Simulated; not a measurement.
## Relativity in ThGe

```
Th Ge
1.0
     0.00000    3.02300    3.02300
     3.02300    0.00000    3.02300
     3.02300    3.02300    0.00000
Th Ge
1 1
Direct
  0.50000 0.50000 0.50000
  0.00000 0.00000 0.00000
```

Atoms are numbered in the order listed.

The cell is COD entry 1537914, as deposited and not checked against the literature; nothing was relaxed.

One fixed cell is solved with PBE by full-potential LAPW under different relativistic treatments. Pressure is positive in compression.

Sampling and basis: a Γ-centred 9×9×9 k mesh, Fermi–Dirac smearing of 0.05 eV, basis error target 1 meV/atom, no spin polarisation.

```csv
setting,P (GPa)
scalar-relativistic,1.76
non-relativistic,6.15
with spin–orbit coupling,1.25
"scalar-relativistic, point nuclei",1.75
```

Cost: 4 timed runs behind this (inputs of 2 atoms) took 8.8 s to 2.1 min of wall time each, on one thread (processor not recorded). The program was a development build.
